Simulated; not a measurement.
# KZnAs: pressure against volume

KZnAs, P6_3/mmc, a = 4.210 Å, c = 10.252 Å. The structure is a COD entry; whether it is the stable form wasn't checked. The program: r2SCAN, PAW, 500 eV, Γ-centred 9×9×4 mesh on 6 atoms, Gaussian smearing 0.02 eV; no spin polarisation. Shape and atoms are relaxed at each volume; pressure is positive in compression.

| V (Å³/atom) | P (GPa) |
| --- | --- |
| 24.657 | 2.23 |
| 25.444 | ? |
| 26.231 | 0.00 |
| 27.018 | -0.88 |
| 27.805 | -1.64 |

Problem. Take V0 = 26.231 Å³/atom, fit the third-order Birch–Murnaghan form to the other rows, and predict the missing pressure.

Solution. With the Eulerian strain f = ½[(V0/V)^(2/3) − 1] and y = P/[3f(1 + 2f)^(5/2)], the form is the line y = B0 + 1.5 B0 (B0′ − 4) f. Rows (f, y): 0.02106, 31.8; -0.00976, 31.6; -0.01905, 31.6. Means f = -0.002583, y = 31.667; Σ(Δf)² = 0.0008817, ΣΔfΔy = 0.004729; the slope is their ratio. y = 31.68 + 5.363 f GPa, so B0 = 31.7 GPa and B0′ = 4 + 2 × (5.363)/(3 × 31.68) = 4.11. At V = 25.444, f = 0.01026, y = 31.74 and P = 1.03 GPa. The run gave 1.03 GPa, the same to the digits shown.

Wall times with 6 atoms in the input, where recorded: r2SCAN cell relaxation, 2.1 min; r2SCAN fixed-volume relaxation (4 runs), 2.1 to 2.2 min each. They ran on one thread (processor not recorded). The times give a sense of scale, and aren't a controlled comparison. The program was a development build.
